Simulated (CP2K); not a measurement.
Here is a CP2K 2026.2 calculation.

The input scte_scf.inp:

```
&GLOBAL
  PROJECT scte_scf
  RUN_TYPE ENERGY_FORCE
  PRINT_LEVEL LOW
&END GLOBAL
&FORCE_EVAL
  METHOD QS
  STRESS_TENSOR ANALYTICAL
  &DFT
    BASIS_SET_FILE_NAME BASIS_MOLOPT_UZH
    POTENTIAL_FILE_NAME POTENTIAL_UZH
    &MGRID
      CUTOFF 450
      REL_CUTOFF 60
      NGRIDS 5
    &END MGRID
    &QS
      METHOD GPW
      EPS_DEFAULT 1.0E-10
    &END QS
    &KPOINTS
      SCHEME MONKHORST-PACK 8 8 4
      GAMMA_CENTERED T
      SYMMETRY T
      SYMMETRY_BACKEND SPGLIB
    &END KPOINTS
    &SCF
      SCF_GUESS ATOMIC
      EPS_SCF 1.0E-6
      MAX_SCF 100
      ADDED_MOS 20
      CHOLESKY OFF
      EPS_EIGVAL 1.0E-7
      &DIAGONALIZATION ON
        ALGORITHM STANDARD
      &END DIAGONALIZATION
      &MIXING ON
        METHOD BROYDEN_MIXING
        ALPHA 0.4
        BETA 1.5
        NBUFFER 8
      &END MIXING
      &SMEAR ON
        METHOD FERMI_DIRAC
        ELECTRONIC_TEMPERATURE [K] 580.226
      &END SMEAR
    &END SCF
    &XC
      &XC_FUNCTIONAL
        &GGA_X_PBE
        &END GGA_X_PBE
        &GGA_C_PBE
        &END GGA_C_PBE
      &END XC_FUNCTIONAL
    &END XC
    &PRINT
      &KPOINTS ON
      &END KPOINTS
      &MULLIKEN ON
      &END MULLIKEN
      &MO ON
        ENERGIES T
        OCCUPATION_NUMBERS T
        &EACH
          QS_SCF 0
        &END EACH
        ADD_LAST NUMERIC
      &END MO
      &LOWDIN ON
      &END LOWDIN
      &HIRSHFELD ON
        SHAPE_FUNCTION DENSITY
      &END HIRSHFELD
    &END PRINT
  &END DFT
  &SUBSYS
    &CELL
      A 4.1220000000 0.0000000000 0.0000000000
      B -2.0610000000 3.5697567144 0.0000000000
      C 0.0000000000 0.0000000000 6.7350000000
      PERIODIC XYZ
    &END CELL
    &COORD
      Te  2.0440791900 1.1817679603 5.0879288100
      Te  0.0089014590 2.3777185640 1.6861813350
      Sc  0.0268239150 -0.0280975551 3.3230759400
      Sc  0.0116261010 0.0561058663 0.0200770350
    &END COORD
    &KIND Te
      BASIS_SET TZVP-MOLOPT-PBE-GTH-q6
      POTENTIAL GTH-PBE-q6
    &END KIND
    &KIND Sc
      BASIS_SET TZVP-MOLOPT-PBE-GTH-q11
      POTENTIAL GTH-PBE-q11
    &END KIND
    &PRINT
      &ATOMIC_COORDINATES ON
      &END ATOMIC_COORDINATES
      &CELL ON
      &END CELL
    &END PRINT
  &END SUBSYS
  &PRINT
    &FORCES ON
    &END FORCES
    &STRESS_TENSOR ON
    &END STRESS_TENSOR
  &END PRINT
&END FORCE_EVAL
```

Potentials or basis: POTENTIAL_UZH Te GTH-PBE-q6, Sc GTH-PBE-q11; TZVP-MOLOPT-PBE-GTH basis.

The run is started by

```sh
$ OMP_NUM_THREADS=1 cp2k.psmp -i scte_scf.inp -o scte_scf.out
```

What does it give for the Hirshfeld charges?

Te -0.07; Sc +0.07 e.

Predict the largest force.

0.538 eV/Å.

Forces in eV/Å, atoms in the order of the input:
```
Te   0.222  0.151 -0.334
Te   0.051  0.099  0.001
Sc  -0.172  0.171  0.480
Sc  -0.101 -0.421 -0.140
```

Caveat: the basis of atomic orbitals isn't converged, which shifts pressures, moduli and gaps. Spin-orbit coupling is left out, which matters for the levels of Te.

Cost: the PBE single point behind this (4 atoms in its input) took 69 s (wall time) on one thread of Intel Xeon 6975P-C (Granite Rapids). The host was shared with other jobs.
